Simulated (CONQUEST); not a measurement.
ZrSnTe under changes of volume

One of the cells (24.580 Å³/atom); the others are scaled copies at fixed shape and fractional positions:

```
Te Sn Zr
1.0
     4.09708    0.00000    0.00000
     0.00000    4.09708    0.00000
     0.00000    0.00000    8.78584
Te Sn Zr
2 2 2
Direct
  0.50000 0.00000 0.61941
  0.00000 0.50000 0.38059
  0.50000 0.50000 0.00000
  0.00000 0.00000 0.00000
  0.50000 0.00000 0.26357
  0.00000 0.50000 0.73643
```

The cell comes from a database or a generator and needn't be the stable form of this composition.

| Property | Result |
| --- | --- |
| Program | CONQUEST 1.3 |
| Functional | PBE |
| Potentials or basis | PseudoDojo NC PBE, DZP, grid of 40 × 40 × 96 points |
| k mesh | 7 × 7 × 3 |
| Occupations | fermi-dirac, width 0.05 eV |
| Spin | no spin polarisation |

| volume (Å³/atom) | energy over the lowest point (meV/atom) | pressure (GPa) | largest force (eV/Å) |
| --- | --- | --- | --- |
| 23.105 | ? | ? | ? |
| 23.597 | 25.16 | 5.8 | 0.150 |
| 24.088 | 10.59 | 3.7 | 0.119 |
| 24.580 | 2.50 | 1.7 | 0.082 |
| 25.072 | 0.00 | -0.1 | 0.070 |
| 25.563 | 2.58 | -1.5 | 0.049 |
| 26.055 | 9.01 | -2.7 | 0.024 |

Question: What does the run at 23.105 Å³/atom give?

Answer: Energy over the lowest point 46.52 meV/atom; pressure 8.3 GPa; largest force 0.187 eV/Å.

Worked out: A Birch-Murnaghan fit of order 3 (a polynomial in V^(-2/3)) to the other rows has its minimum at 25.06 Å³/atom with B0 = V·E''(V) = 80 GPa and B' = 7.0 at fixed shape and positions, which overstates the stiffness. It gives 47.48 meV/atom at 23.105 Å³/atom, against the run's 46.52, and -dE/dV = 8.6 GPa, against 8.3.

Energies are extrapolated to zero smearing.

Caveats: the basis of atomic orbitals isn't converged, which shifts pressures, moduli and gaps.

Timing: 7 timed runs behind this (PBE equation of state) took 1.8 to 2.1 min of wall time each (median 1.9 min), on one thread of AMD EPYC 7B13 (Zen 3). Launch command: `OMP_NUM_THREADS=1 Conquest`. The hosts were shared, so the times are rough.
